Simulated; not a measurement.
TbSi2: equation of state with PBE

TbSi2:

```xyz
3
Lattice="3.8470 0.0000 0.0000 -1.9235 3.3316 0.0000 0.0000 0.0000 4.1460" Properties=species:S:1:pos:R:3 pbc="T T T"
Tb    0.0000    0.0000    0.0000
Si    1.9235    1.1105    2.0730
Si    0.0000    2.2211    2.0730
```

```json
{
 "Program": "unnamed code",
 "Task": "equation of state",
 "Functional": "PBE",
 "Potentials or basis": "built-in PAW",
 "Cutoff": "420 eV",
 "Density cutoff": "1680 eV",
 "k mesh": "8 × 8 × 7",
 "Occupations": "fermi-dirac, width 0.05 eV",
 "Spin": "collinear spin, ferromagnetic start",
 "Starting moments": "[6.0, 0.0, 0.0] μB"
}
```

```json
{
  "Equilibrium volume": "19.22 Å³/atom (rough: see the caveat)",
  "Bulk modulus at fixed shape and positions": "110 GPa (rough)"
}
```

Energy against volume, from the lowest point:
```tsv
volume (Å³/atom)	energy (meV/atom)
16.650	134.55
17.004	96.59
17.358	65.60
17.713	40.89
18.067	21.85
18.421	7.91
18.775	0.00
```

All runs of the series together: 5.1 min on 2 threads of Intel(R) Xeon(R) Processor @ 2.70GHz (shared host).

Caveat: the fit is doubtful: noisy points or a state that changes with volume; the minimum lies near or beyond the end of the volumes run; the cell was scaled at fixed shape and fractional positions, which overstates the stiffness of a crystal with free parameters, most of all of layers and chains; without U or exact exchange the f levels are misplaced, which can close gaps and shift moments and volumes. The state reached can hang on the start; a lower one may exist.
